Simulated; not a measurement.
ScCu:

```
Cu Sc
1.0
     3.25600    0.00000    0.00000
     0.00000    3.25600    0.00000
     0.00000    0.00000    3.25600
Cu Sc
1 1
Direct
  0.00000 0.00000 0.00000
  0.50000 0.50000 0.50000
```

Base run:

```yaml
Program: an electronic-structure code
Functional: LDA
Potentials_or_basis: built-in PAW
Cutoff: 420 eV
Density_cutoff: 1680 eV
k_mesh: 8 × 8 × 8
Occupations: methfessel-paxton, width 0.2 eV
Spin: no spin polarisation
```

Its results: band gap on the k mesh none (metal or under the smearing width); pressure -7.6 GPa.

**Question.** The run is repeated on the same cell with these changes: functional from LDA to PBEsol; occupations from methfessel-paxton, width 0.2 eV to gaussian, width 0.02 eV. What comes out?

**Answer.** Band gap on the k mesh none (metal or under the smearing width); pressure -3.9 GPa.

Caveats: the PAW data sets come from PBE, with cores solved anew for the run's functional, which leaves a small shift of forces and pressure.

Not every run made on this cell is shown here.

Wall time of the runs with 2 atoms in the input: PBEsol single point, 1.2 s; LDA band structure, 2.5 s. They ran on one thread of Intel Xeon at 2.3 GHz. The times give a sense of scale, and aren't a controlled comparison. The hosts were shared with other jobs. The program was a development build.
